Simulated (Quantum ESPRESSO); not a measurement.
# ZrC (Fm-3m) in Quantum ESPRESSO: further runs

One crystal, ZrC, is run at these levels: PBEsol, PBE, LDA; tasks: phonons, phonon dispersion.

Program: Quantum ESPRESSO 7.5. These are calculated values, not measurements. Logs are shortened: lines on timing, memory, paths and dates and some standing lists are left out, and cuts for length are marked.

## 1. The structure

It takes space group Fm-3m (No. 225, cubic). Conventional cell: a = 4.730 Å, b = 4.730 Å, c = 4.730 Å, α = 90.00°, β = 90.00°, γ = 90.00°. Zr (site symmetry m-3m) has 6 C at 2.37 Å as nearest neighbours. C (site symmetry m-3m) has 6 Zr at 2.37 Å as nearest neighbours.

## 2. Phonons, PBEsol

The input, pw.in:

```
&CONTROL
  calculation = 'scf'
  prefix = 'pwscf'
  outdir = './tmp'
  pseudo_dir = './pseudo'
  tprnfor = .true.
  tstress = .true.
  disk_io = 'low'
/
&SYSTEM
  ibrav = 0
  nat = 2
  ntyp = 2
  ecutwfc = 45
  ecutrho = 360
  nbnd = 14
  occupations = 'smearing'
  smearing = 'gaussian'
  degauss = 0.01469973
/
&ELECTRONS
  conv_thr = 4d-10
  electron_maxstep = 120
  mixing_beta = 0.5
/
ATOMIC_SPECIES
Zr    91.2240 zr_pbesol_v1.uspp.F.UPF
C     12.0110 c_pbesol_v1.2.uspp.F.UPF
CELL_PARAMETERS angstrom
   0.0000000000    2.3650000000    2.3650000000
   2.3650000000    0.0000000000    2.3650000000
   2.3650000000    2.3650000000    0.0000000000
ATOMIC_POSITIONS crystal
Zr     0.5000000000    0.5000000000    0.5000000000
C      0.0000000000    0.0000000000    0.0000000000
K_POINTS automatic
10 10 10 0 0 0
```

The input, relax.in:

```
&CONTROL
  calculation = 'vc-relax'
  prefix = 'pwscf'
  outdir = './tmp'
  pseudo_dir = './pseudo'
  tprnfor = .true.
  tstress = .true.
  disk_io = 'low'
  nstep = 40
  forc_conv_thr = 0.0001
  etot_conv_thr = 1d-06
/
&SYSTEM
  ibrav = 0
  nat = 2
  ntyp = 2
  ecutwfc = 45
  ecutrho = 360
  nbnd = 14
  occupations = 'smearing'
  smearing = 'gaussian'
  degauss = 0.01469973
/
&ELECTRONS
  conv_thr = 4d-10
  electron_maxstep = 120
  mixing_beta = 0.5
/
&IONS
  ion_dynamics = 'bfgs'
/
&CELL
  cell_dynamics = 'bfgs'
  press = 0
  press_conv_thr = 0.2
/
ATOMIC_SPECIES
Zr    91.2240 zr_pbesol_v1.uspp.F.UPF
C     12.0110 c_pbesol_v1.2.uspp.F.UPF
CELL_PARAMETERS angstrom
   0.0000000000    2.3650000000    2.3650000000
   2.3650000000    0.0000000000    2.3650000000
   2.3650000000    2.3650000000    0.0000000000
ATOMIC_POSITIONS crystal
Zr     0.5000000000    0.5000000000    0.5000000000
C      0.0000000000    0.0000000000    0.0000000000
K_POINTS automatic
10 10 10 0 0 0
```

The input, scf2.in:

```
&CONTROL
  calculation = 'scf'
  prefix = 'pwscf'
  outdir = './tmp'
  pseudo_dir = './pseudo'
  tprnfor = .true.
  tstress = .true.
  disk_io = 'low'
/
&SYSTEM
  ibrav = 0
  nat = 2
  ntyp = 2
  ecutwfc = 45
  ecutrho = 360
  nbnd = 14
  occupations = 'smearing'
  smearing = 'gaussian'
  degauss = 0.01469973
/
&ELECTRONS
  conv_thr = 1d-13
  electron_maxstep = 120
  mixing_beta = 0.5
  startingpot = 'file'
  startingwfc = 'file'
/
ATOMIC_SPECIES
Zr    91.2240 zr_pbesol_v1.uspp.F.UPF
C     12.0110 c_pbesol_v1.2.uspp.F.UPF
CELL_PARAMETERS angstrom
   0.0000000000    2.3341259600    2.3341259600
   2.3341259600    0.0000000000    2.3341259600
   2.3341259600    2.3341259600    0.0000000000
ATOMIC_POSITIONS crystal
Zr     0.5000000000    0.5000000000    0.5000000000
C      0.0000000000    0.0000000000    0.0000000000
K_POINTS automatic
10 10 10 0 0 0
```

The input, ph.in:

```
phonons of ZrC
&INPUTPH
  prefix = 'pwscf'
  outdir = './tmp'
  tr2_ph = 1d-16
  fildyn = 'dyn'
  niter_ph = 60
  alpha_mix(1) = 0.4
/
0.0000000000 0.0000000000 0.0000000000
```

The input, dynmat.in:

```
&INPUT
  fildyn = 'dyn'
  asr = 'crystal'
  filout = 'dynmat.disp'
  fileig = 'dynmat.eig'
/
```

Potentials or basis: GBRV 1.5 PBEsol.

Run with:

```
$ OMP_NUM_THREADS=1 pw.x -in pw.in > pw.out
$ OMP_NUM_THREADS=1 pw.x -in relax.in > relax.out
$ OMP_NUM_THREADS=1 pw.x -in scf2.in > scf2.out
$ OMP_NUM_THREADS=1 ph.x -in ph.in > ph.out
$ OMP_NUM_THREADS=1 dynmat.x -in dynmat.in > dynmat.out
```

pw.out:

```text
This program is part of the open-source Quantum ESPRESSO suite
     for quantum simulation of materials; please cite
[... 9 lines left out ...]
     --------------------
     sticks:   dense  smooth     PW     G-vecs:    dense   smooth      PW
     Sum        1003     499    163                20539     7391    1363

     Using Slab Decomposition

     bravais-lattice index     =            0
     lattice parameter (alat)  =       6.3204  a.u.
     unit-cell volume          =     178.5336 (a.u.)^3
     number of atoms/cell      =            2
     number of atomic types    =            2
     number of electrons       =        16.00
     number of Kohn-Sham states=           14
     kinetic-energy cutoff     =      45.0000  Ry
     charge density cutoff     =     360.0000  Ry
     scf convergence threshold =      4.0E-10
     mixing beta               =       0.5000
     number of iterations used =            8  plain     mixing
     Exchange-correlation= SLA  PW   PSX  PSC
                           (   1   4  10   8   0   0   0)

     celldm(1)=   6.320406  celldm(2)=   0.000000  celldm(3)=   0.000000
     celldm(4)=   0.000000  celldm(5)=   0.000000  celldm(6)=   0.000000

     crystal axes: (cart. coord. in units of alat)
               a(1) = (   0.000000   0.707107   0.707107 )
               a(2) = (   0.707107   0.000000   0.707107 )
               a(3) = (   0.707107   0.707107   0.000000 )

     reciprocal axes: (cart. coord. in units 2 pi/alat)
               b(1) = ( -0.707107  0.707107  0.707107 )
               b(2) = (  0.707107 -0.707107  0.707107 )
               b(3) = (  0.707107  0.707107 -0.707107 )

     PseudoPot. # 1 for Zr read from file:
     zr_pbesol_v1.uspp.F.UPF
     Pseudo is Ultrasoft + core correction, Zval = 12.0
     Generated by new atomic code, or converted to UPF format
     Using radial grid of  887 points,  6 beta functions with:
                l(1) =   0
                l(2) =   0
                l(3) =   1
                l(4) =   1
                l(5) =   2
                l(6) =   2
     Q(r) pseudized with  6 coefficients,  rinner =    1.200   1.200   1.200
                                                       1.200   1.200

     PseudoPot. # 2 for C  read from file:
     c_pbesol_v1.2.uspp.F.UPF
     Pseudo is Ultrasoft + core correction, Zval =  4.0
     Generated by new atomic code, or converted to UPF format
     Using radial grid of  721 points,  4 beta functions with:
                l(1) =   0
                l(2) =   0
                l(3) =   1
                l(4) =   1
     Q(r) pseudized with  8 coefficients,  rinner =    1.100   1.100   1.100

     atomic species   valence    mass     pseudopotential
     Zr               12.00    91.22400     Zr( 1.00)
     C                 4.00    12.01100     C ( 1.00)

     48 Sym. Ops., with inversion, found

   Cartesian axes

     site n.     atom                  positions (alat units)
         1        Zr     tau(   1) = (   0.7071068   0.7071068   0.7071068  )
         2        C      tau(   2) = (   0.0000000   0.0000000   0.0000000  )

     number of k points=    47  Gaussian smearing, width (Ry)=  0.0147
                       cart. coord. in units 2pi/alat
        k(    1) = (   0.0000000   0.0000000   0.0000000), wk =   0.0020000
        k(    2) = (   0.0707107   0.0707107  -0.0707107), wk =   0.0160000
        k(    3) = (   0.1414214   0.1414214  -0.1414214), wk =   0.0160000
        k(    4) = (   0.2121320   0.2121320  -0.2121320), wk =   0.0160000
        k(    5) = (   0.2828427   0.2828427  -0.2828427), wk =   0.0160000
        k(    6) = (  -0.3535534  -0.3535534   0.3535534), wk =   0.0080000
[... 39 lines left out ...]
        k(   46) = (  -0.0707107  -0.3535534   0.6363961), wk =   0.0480000
        k(   47) = (  -0.7071068   0.2828427   0.0000000), wk =   0.0240000

     Dense  grid:    20539 G-vectors     FFT dimensions: (  40,  40,  40)

     Smooth grid:     7391 G-vectors     FFT dimensions: (  27,  27,  27)

     Initial potential from superposition of free atoms

     starting charge      15.9980, renormalised to      16.0000

     negative rho (up, down):  5.985E-02 0.000E+00
     Starting wfcs are   17 randomized atomic wfcs

     Self-consistent Calculation

     iteration #  1     ecut=    45.00 Ry     beta= 0.50
     Davidson diagonalization with overlap
     ethr =  1.00E-02,  avg # of iterations =  2.4

     negative rho (up, down):  6.117E-02 0.000E+00

     total energy              =    -110.51453224 Ry
     estimated scf accuracy    <       0.56932179 Ry

     iteration #  2     ecut=    45.00 Ry     beta= 0.50
     Davidson diagonalization with overlap
     ethr =  3.56E-03,  avg # of iterations =  2.0

     negative rho (up, down):  6.141E-02 0.000E+00

     total energy              =    -110.67920471 Ry
     estimated scf accuracy    <       0.37474720 Ry

     iteration #  3     ecut=    45.00 Ry     beta= 0.50
     Davidson diagonalization with overlap
     ethr =  2.34E-03,  avg # of iterations =  1.2

     negative rho (up, down):  6.203E-02 0.000E+00

     total energy              =    -110.74016709 Ry
     estimated scf accuracy    <       0.00261808 Ry

     iteration #  4     ecut=    45.00 Ry     beta= 0.50
     Davidson diagonalization with overlap
     ethr =  1.64E-05,  avg # of iterations =  2.7
[... 46 lines left out ...]
     negative rho (up, down):  6.238E-02 0.000E+00

     total energy              =    -110.74060872 Ry
     estimated scf accuracy    <          3.0E-09 Ry

     iteration # 10     ecut=    45.00 Ry     beta= 0.50
     Davidson diagonalization with overlap
     ethr =  1.86E-11,  avg # of iterations =  1.0

     negative rho (up, down):  6.238E-02 0.000E+00

     total energy              =    -110.74060872 Ry
     estimated scf accuracy    <          5.9E-10 Ry

     iteration # 11     ecut=    45.00 Ry     beta= 0.50
     Davidson diagonalization with overlap
     ethr =  3.71E-12,  avg # of iterations =  1.9

     negative rho (up, down):  6.238E-02 0.000E+00

     End of self-consistent calculation

          k = 0.0000 0.0000 0.0000 (   941 PWs)   bands (ev):

   -33.4916 -11.2433 -11.2433 -11.2433   3.3553  15.5147  15.5147  15.5147
    15.6223  15.6223  15.6223  17.3209  17.3209  21.6507

          k = 0.0707 0.0707-0.0707 (   914 PWs)   bands (ev):

   -33.4827 -11.3261 -11.2507 -11.2507   3.5764  14.2043  14.5077  14.5077
    15.9933  15.9933  16.4366  18.4172  18.4172  22.1243

          k = 0.1414 0.1414-0.1414 (   914 PWs)   bands (ev):

   -33.4592 -11.5367 -11.2698 -11.2698   4.1856  12.6257  13.3363  13.3363
    16.6321  16.6321  16.9893  20.2640  20.2640  23.0899

          k = 0.2121 0.2121-0.2121 (   911 PWs)   bands (ev):

   -33.4300 -11.7859 -11.2933 -11.2933   5.0422  11.1170  12.4365  12.4365
    17.5591  17.5591  17.6722  22.1699  22.1699  23.4073

          k = 0.2828 0.2828-0.2828 (   911 PWs)   bands (ev):

   -33.4062 -11.9795 -11.3121 -11.3121   5.9298   9.8783  11.8806  11.8806
    18.5170  18.5170  18.7283  22.2393  23.7828  23.7828

          k =-0.3536-0.3536 0.3536 (   912 PWs)   bands (ev):

   -33.3970 -12.0517 -11.3193 -11.3193   6.3923   9.3074  11.6931  11.6931
    18.9696  18.9696  19.7856  20.9604  24.5277  24.5277

          k = 0.1414-0.0000 0.0000 (   917 PWs)   bands (ev):
[... 99 lines left out ...]
          k =-0.0000-0.4243 0.4243 (   905 PWs)   bands (ev):

   -33.3808 -11.8184 -11.6677 -11.3683   5.6519  10.5281  12.2063  12.2121
    18.0647  18.3590  19.3042  21.0700  24.0087  25.3792

          k = 0.5657-0.0000 0.0000 (   914 PWs)   bands (ev):

   -33.3781 -11.8816 -11.4874 -11.4874   4.6692  11.9087  13.0108  14.4741
    14.4741  18.7480  20.1124  20.1124  22.3071  25.3217

          k =-0.0707-0.6364 0.6364 (   917 PWs)   bands (ev):

   -33.3690 -11.9075 -11.5401 -11.4948   4.7027  12.2423  12.6378  14.1663
    14.8078  19.4821  20.0288  20.0837  22.4222  25.0378

          k = 0.0000-0.5657 0.5657 (   922 PWs)   bands (ev):

   -33.3670 -11.8608 -11.6416 -11.4679   4.9704  11.9414  12.3244  13.4090
    15.5051  19.6075  19.9633  20.9681  22.1129  25.8556

          k =-0.7071 0.0000 0.0000 (   934 PWs)   bands (ev):

   -33.3660 -11.9384 -11.5129 -11.5129   4.5584  12.4755  12.8176  14.6178
    14.6178  18.9332  20.1107  20.1107  22.3855  24.6670

          k = 0.2828 0.1414 0.0000 (   913 PWs)   bands (ev):

   -33.4405 -11.6044 -11.3690 -11.2937   4.5505  11.6392  13.2271  13.2869
    15.7100  18.0334  18.2383  19.1883  21.5337  24.3762

          k = 0.3536 0.2121-0.0707 (   907 PWs)   bands (ev):

   -33.4150 -11.7749 -11.4281 -11.3183   5.1614  10.8789  12.4073  12.7595
    16.3416  18.5375  19.1224  20.3830  22.7508  24.7369

          k =-0.2828-0.4243 0.5657 (   909 PWs)   bands (ev):

   -33.3942 -11.9160 -11.4573 -11.3493   5.7092  10.2566  12.0028  12.3046
    17.1965  18.9647  19.5075  21.8360  23.0393  24.7395

          k =-0.2121-0.3536 0.4950 (   910 PWs)   bands (ev):

   -33.3863 -11.9698 -11.4645 -11.3642   5.9399   9.9961  11.9755  12.0509
    18.0454  18.5620  19.6298  22.4452  23.6092  24.1728

          k = 0.4243 0.1414-0.0000 (   907 PWs)   bands (ev):

   -33.4054 -11.7654 -11.4572 -11.3879   4.9722  11.0819  12.8849  13.2750
    15.3590  18.9412  19.5422  19.9599  22.1503  25.7881

          k =-0.2121-0.4950 0.6364 (   914 PWs)   bands (ev):

   -33.3865 -11.8491 -11.5277 -11.4166   5.2638  11.0225  12.3412  12.8165
    16.0916  19.3628  19.8149  20.7082  22.8275  25.6005

          k =-0.1414-0.4243 0.5657 (   913 PWs)   bands (ev):
[... 9 lines left out ...]
          k = 0.0000-0.2828 0.4243 (   911 PWs)   bands (ev):

   -33.3943 -11.8206 -11.5521 -11.3509   5.4838  10.6289  12.2410  12.3781
    17.0159  19.1823  19.2868  20.4677  23.4650  25.1276

          k =-0.1414-0.5657 0.7071 (   905 PWs)   bands (ev):

   -33.3769 -11.8667 -11.5279 -11.4808   4.8874  11.7656  12.6225  13.4759
    15.3247  19.5210  20.0216  20.0831  22.5511  25.5564

          k =-0.0707-0.4950 0.6364 (   911 PWs)   bands (ev):

   -33.3689 -11.8491 -11.6206 -11.4867   5.0637  11.8489  12.3008  12.9427
    16.0498  19.2805  20.0526  20.8538  22.2770  26.0562

          k =-0.0000-0.4243 0.5657 (   909 PWs)   bands (ev):

   -33.3700 -11.7598 -11.7442 -11.4494   5.3431  11.2706  12.2191  12.5762
    16.9972  18.5826  19.9294  21.6026  22.2809  27.0651

          k =-0.7071 0.1414 0.0000 (   916 PWs)   bands (ev):

   -33.3659 -11.8990 -11.5548 -11.5202   4.7670  12.3923  12.5233  13.5171
    15.3822  19.7602  19.8870  20.1140  22.2901  25.3656

          k =-0.1414-0.4243 0.7071 (   910 PWs)   bands (ev):

   -33.3737 -11.8216 -11.6326 -11.4630   5.3077  11.3180  12.2734  12.4855
    16.9289  18.7132  20.0074  20.8576  22.7678  26.2245

          k =-0.0707-0.3536 0.6364 (   904 PWs)   bands (ev):

   -33.3688 -11.7840 -11.6914 -11.4896   5.3247  11.4419  12.2042  12.4359
    17.7642  17.7959  20.0526  21.7071  21.8247  26.9594

          k =-0.7071 0.2828 0.0000 (   912 PWs)   bands (ev):

   -33.3658 -11.7946 -11.6632 -11.5319   5.1552  12.1732  12.2486  12.2502
    16.9373  18.6015  20.1193  21.0394  21.8264  27.3155

     the Fermi energy is    14.5728 ev

!    total energy              =    -110.74060872 Ry
     estimated scf accuracy    <          1.4E-11 Ry
     smearing contrib. (-TS)   =      -0.00050650 Ry
     internal energy E=F+TS    =    -110.74010221 Ry

     The total energy is F=E-TS. E is the sum of the following terms:
     one-electron contribution =      -8.33507850 Ry
     hartree contribution      =      12.62367163 Ry
     xc contribution           =     -21.25443370 Ry
     ewald contribution        =     -93.77426165 Ry

     convergence has been achieved in  11 iterations

     negative rho (up, down):  6.238E-02 0.000E+00

     Forces acting on atoms (cartesian axes, Ry/au):

     atom    1 type  1   force =     0.00000000    0.00000000   -0.00000000
     atom    2 type  2   force =     0.00000000    0.00000000   -0.00000000

     Total force =     0.000000     Total SCF correction =     0.000000

     Computing stress (Cartesian axis) and pressure

     negative rho (up, down):  6.238E-02 0.000E+00
          total   stress  (Ry/bohr**3)                   (kbar)     P=      -85.94
  -0.00058424  -0.00000000   0.00000000          -85.94       -0.00        0.00
  -0.00000000  -0.00058424  -0.00000000           -0.00      -85.94       -0.00
  -0.00000000   0.00000000  -0.00058424           -0.00        0.00      -85.94

=------------------------------------------------------------------------------=
   JOB DONE.
=------------------------------------------------------------------------------=
```

It took 2.4 min on 1 thread of Intel Xeon Platinum 8488C (Sapphire Rapids), shared host; peak memory 0.12 GiB.

What came out:

- Free energy: -1506.7306 eV
- Relaxed volume: 12.72 Å³/atom
- Relaxed cell: a = 3.301 Å, b = 3.301 Å, c = 3.301 Å, α = 60.00°, β = 60.00°, γ = 60.00°
- Space group after relaxing (to 0.05 Å): Fm-3m (No. 225)
- Pressure after relaxing: 0.0 GPa
- Band gap on the k mesh: none (metal or under the smearing width)
- Highest phonon frequency at Γ: 445 cm⁻¹

The path:
```
step  energy change (eV)  largest force (eV/Å)  pressure (GPa)  volume (Å³)
   1              0.0000                0.0000           -8.59        26.46
   2             -0.0279                0.0000            1.12        25.31
   3             -0.0283                0.0000           -0.07        25.44
   4             -0.0284                0.0000            0.00        25.43
```

Final structure:
```
Zr C
1.0
     0.00000    2.33413    2.33413
     2.33413    0.00000    2.33413
     2.33413    2.33413    0.00000
Zr C
1 1
Cartesian
  2.3341 2.3341 2.3341
  0.0000 0.0000 0.0000
```

Phonon frequencies in cm⁻¹ (negative: imaginary):
| q point | frequencies |
| --- | --- |
| (0.000, 0.000, 0.000) | -3 -3 -3 445 445 445 |

Optical modes at Γ, degenerate ones joined:
```csv
cm⁻¹,components,symmetry,active in
445,3,T1u,IR
```

(Continued in part 2 of 4.)
